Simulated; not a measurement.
**NiO: equation of state with revPBE**

The system is NiO.

```xyz
2
Lattice="0.0000 2.0859 2.0859 2.0859 0.0000 2.0859 2.0859 2.0859 0.0000" Properties=species:S:1:pos:R:3 pbc="T T T"
Ni    0.0000    0.0000    0.0000
O     2.0859    2.0859    2.0859
```

| Quantity | Value |
| --- | --- |
| Program | unnamed code |
| Task | equation of state |
| Functional | revPBE |
| Potentials or basis | built-in PAW |
| Cutoff | 420 eV |
| Density cutoff | 1680 eV |
| k mesh | 11 × 11 × 11 |
| Occupations | fermi-dirac, width 0.05 eV |
| Spin | collinear spin, ferromagnetic start |
| Starting moments | [1.0, 0.0] μB |

The equilibrium volume is 9.65 Å³/atom (rough: see the caveat) and the bulk modulus is 168 GPa (rough).

Energy against volume, from the lowest point:
```
volume (Å³/atom)  energy (meV/atom)
           8.531              79.00
           8.713              54.04
           8.894              34.24
           9.076              19.20
           9.257               8.77
           9.439               2.45
           9.620               0.00
```

All runs of the series together: 19 s on 2 threads of Arm Neoverse V1, on a shared host.

Caveat: the potentials were made for another functional, which shifts forces and pressure; the minimum lies near or beyond the end of the volumes run.
